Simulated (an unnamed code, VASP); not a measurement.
**Two plane-wave programs on CuO**

```
CELL_PARAMETERS angstrom
0.00000 2.11290 2.11290
2.11290 0.00000 2.11290
2.11290 2.11290 0.00000
ATOMIC_POSITIONS crystal
Cu 0.00000 0.00000 0.00000
O 0.50000 0.50000 0.50000
```

Alike in both runs: task single point; functional PBEsol; k mesh 18 × 18 × 18; occupations gaussian, width 0.1 eV; no spin polarisation.

|  | VASP | unnamed code |
| --- | --- | --- |
| version | VASP 6.6.1 | unnamed code |
| potentials or method | VASP PAW PBE potentials, release 64 (Cu, O) | scalar-relativistic, plane waves, PAW |
| plane-wave cutoff (eV) | 520 | 420 |
| valence electrons in the cell | 17 | 25 |

The unnamed code gave:

| Item | Value |
| --- | --- |
| gap on the k mesh at the Fermi level (eV) | none |
| pressure (GPa) | -6.8 |

Problem. What did VASP give for the same quantities?

Solution. gap on the k mesh at the Fermi level (eV): none; pressure (GPa): -6.4.

A gap of «none» marks a metal or a gap that the smearing closes. The functional is the same, so the differences come from potentials, cutoffs and numerics. The two sets of potentials don't hold the same shells in valence.

Caveats: the PAW data sets were made with another functional, which shifts forces and pressure a little (VASP); an odd number of electrons without spin polarisation forces a metal; a magnetic or distorted state may lie lower; the run has no spin polarisation; semilocal functionals often make such compounds metallic where correlation or magnetic order opens a gap, which also shifts bond lengths.

Run times:

- unnamed code: 14 s of wall time on 1 thread (processor not recorded), started by `dft run input.yaml --threads 1 --pin off --max-ram 2560MiB --backend cpu --events-out ev --progress --plain --runs-dir out`.

Each time is that of a single run on a shared host, so it is rough. A time includes anything else that the run computed. The unnamed code was a development build. These times show the scale of the cost.
